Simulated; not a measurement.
## H8PtN2Cl6 — quadrupolar parameters

The cell is a Materials Project structure (computed, not necessarily an observed phase), atoms as given.

```cif
data_H8PtN2Cl6
_symmetry_space_group_name_H-M 'Fm-3m'
_symmetry_Int_Tables_number 225
_cell_length_a 10.0121
_cell_length_b 10.0121
_cell_length_c 10.0121
_cell_angle_alpha 90.000
_cell_angle_beta 90.000
_cell_angle_gamma 90.000
loop_
_atom_site_label
_atom_site_type_symbol
_atom_site_symmetry_multiplicity
_atom_site_Wyckoff_symbol
_atom_site_fract_x
_atom_site_fract_y
_atom_site_fract_z
H H 32 f 0.8096 0.6904 0.8096
Pt Pt 4 a 0.0000 0.0000 0.0000
N N 8 c 0.7500 0.7500 0.7500
Cl Cl 24 e 0.5000 0.5000 0.7649
```

One atom of each set is listed; the run and its k-mesh use a cell of 17 atoms with edges of 7.08, 7.08, 7.08 Å.

Computed with an electronic-structure code: DFT, PBE, plane waves and PAW, scalar-relativistic, 420 eV cutoff, Γ-centred 5×5×5 k-points, Fermi–Dirac smearing 0.02 eV.

Conventions: |V_zz| ≥ |V_yy| ≥ |V_xx|, η = (V_xx − V_yy)/V_zz, C_Q = eQV_zz/h. ν_Q = 3|C_Q|/[2I(2I − 1)].

²H: I = 1, Q = 2.858 mb; N-14: I = 1, Q = 20.44 mb; ³⁵Cl: I = 3/2, Q = -81.12 mb. Q values from Pyykkö, Mol. Phys. 116, 1328 (2018).

Problem. Which values are expected at the nuclei?

Solution. 

```tsv
site	atoms	first shell	C_Q (MHz)	η	ν_Q (MHz)
H	8	1 N at 1.03 Å	0.210	0.00	0.315
N	2	4 H at 1.03 Å	0	–	0
Cl	6	1 Pt at 2.35 Å	-54.7	0.00	27.3
```

An axis of threefold or higher order runs through H and Cl, so V_zz lies along it and η is zero. N sits on a cubic site, where every gradient vanishes.

Pt has no stable isotope with a ground-state quadrupole moment in the table, so these sites are left out.

Without spin–orbit coupling the gradients at and beside Pt can be off by some per cent, at some sites by more. The lattice is static: at room temperature ammonium may turn and average the couplings of its hydrogen.

Run time: the run behind this (17 atoms in its input) took 9.9 s (wall time) on one thread of Arm Neoverse V2. Command: `dft run input.yaml --threads 1 --pin off --max-ram 2560MiB --backend cpu --events-out ev --progress --plain --runs-dir out`. The host was shared with other jobs. The program was a development build.
